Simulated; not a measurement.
## All-electron card of MgAu

```
Mg Au
1.0
     3.27354    0.00000    0.00000
     0.00000    3.27354    0.00000
     0.00000    0.00000    3.27354
Mg Au
1 1
Direct
  0.50000 0.50000 0.50000
  0.00000 0.00000 0.00000
```

Atoms are numbered in the order listed.

The cell is the one relaxed in the Materials Project (mp-437), not relaxed further here; entries there can be hypothetical.

No spin–orbit coupling, which matters for the heavy atoms here.

Levels of theory: DFT, PBE, all-electron LAPW, scalar-relativistic; DFT, PBE, PAW with the program's default frozen-core files, scalar-relativistic.

For LAPW: a Γ-centred 12×12×12 k mesh, Fermi–Dirac smearing of 0.08 eV, basis error target 0.25 meV/atom, no spin polarisation. PAW takes a cutoff of 420 eV at this cell. The runs share mesh, smearing and spin set-up. Values come from LAPW unless marked.

- Pressure at this cell: 2.59 GPa
- Band gap: none: with an odd electron count and no spin polarisation the bands can't all be full, a metal in this set-up (spin order or a larger cell could open a gap)
- Density of states at the Fermi level (0.2 eV bin): 0.55 states/eV per cell
- Löwdin charges (with 0.58 e of the cell spilling out of the atomic basis, so their sizes and signs hang on that basis): Mg1 0.90, Au2 -0.32 e
- Bader charges (from the PAW run): Mg1 +1.57, Au2 -1.57 e
- Volume per atom: 17.54 Å³

Of two timed runs behind this (inputs of 2 atoms), the shorter needed 13 s of wall time and the longer 38 s, on one thread of Arm Neoverse V1. Launch command: `dft run input.yaml --threads 1 --pin off --max-ram 2048MiB --backend cpu --events-out ev --progress --plain --runs-dir out`. The hosts were shared, so the times are rough. The program was a development build.
